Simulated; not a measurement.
## How ScS (Fm-3m) stiffens under pressure

```xyz
2
Lattice="0.0000 2.5741 2.5741 2.5741 0.0000 2.5741 2.5741 2.5741 0.0000" Properties=species:S:1:pos:R:3 pbc="T T T"
Sc    2.5741    2.5741    2.5741
S     0.0000    0.0000    0.0000
```

This is the zero-pressure cell. At each pressure cell and atoms are relaxed in this structure, and the constants are slopes of the stress at strains of ±0.005 with relaxed ions (the coefficients that govern stability under load). Level: PBEsol, PAW on the program's default frozen-core files (fitted under PBE), scalar-relativistic; k mesh 16×16×16, strains of ±0.005, Fermi-Dirac smearing of 0.100 eV, cutoff 420 eV. P is the pressure of the relaxed cell, less that of this one.

```csv
P (GPa),V/V₀,C11 (GPa),C12 (GPa),C44 (GPa)
0.00,1.0000,268.0,30.6,36.3
1.00,0.9911,278.8,31.6,36.6
2.00,?,?,?,?
3.97,0.9669,310.1,34.5,37.4
7.00,0.9450,341.3,37.3,38.2
9.99,0.9256,371.3,40.1,38.8
15.00,0.8971,420.2,44.5,39.8
```

Task: Does the bulk modulus from the constants agree with the pressure-volume curve?

Result: A third-order Birch-Murnaghan fit to the volumes shown (F against f, f = [(V₀/V)^(2/3) − 1]/2) gives B₀ = 109.7 GPa and B′ = 4.2. Its −V dP/dV stands beside (C11 + 2C12)/3:

| P (GPa) | from P(V) | from the constants |
| --- | --- | --- |
| 0.00 | 109.7 | 109.7 |
| 1.00 | 114.0 | 114.0 |
| 3.97 | 126.2 | 126.4 |
| 7.00 | 138.6 | 138.7 |
| 9.99 | 150.5 | 150.5 |
| 15.00 | 170.1 | 169.8 |

Task: What are the pressure derivatives at zero pressure?

Result: Slopes at V₀ of quadratic fits in −ln(V/V₀) through the first four rows shown, divided by B₀: dC11/dP = 10.8, dC12/dP = 1.0, dC44/dP = 0.3. The mean slopes up to 4.0 GPa are 10.6, 1.0, 0.3; curvature and scatter of the constants part the two. The combination (dC11/dP + 2 dC12/dP)/3 = 4.3 stands against B′.

Task: Fill the row at 2.00 GPa.

Result: Cubic fits in −ln(V/V₀) through all rows shown give C11 = 289.4, C12 = 32.6, C44 = 36.9 GPa. Computed: V/V₀ = 0.9826, C11 (GPa) = 289.4, C12 (GPa) = 32.6, C44 (GPa) = 36.9.

Task: Does a shear stiffness soften?

Result: C44 goes from 36.3 to 39.8 GPa; (C11 − C12)/2 goes from 118.7 to 187.8 GPa. Neither ends more than 3 % under its start, and the lattice stays mechanically stable over this range.

Known limits: no other phase was computed; many crystals of this kind change structure within this range, and rows or crossings beyond such a change describe a metastable lattice; frozen-core PAW files fitted under PBE, their cores solved anew for the functional of the run; responses of metals move with mesh and smearing; the softest shear constant rests on one k mesh, and a soft shear can herald a distortion on cooling; phonons weren't checked at these pressures.

Wall times with 2 atoms in the input: PBEsol relaxation (7 runs), 12 to 19 s each; PBEsol elastic-constant run (7 runs), 42 to 47 s each. They ran on one thread of Arm Neoverse V2. Launch command: `dft run input.yaml --threads 1 --pin off --max-ram 3072MiB --backend cpu --events-out ev --progress --plain --runs-dir out`. The times give a sense of scale, and aren't a controlled comparison. The hosts were shared, so the times are rough. The program was a development build.
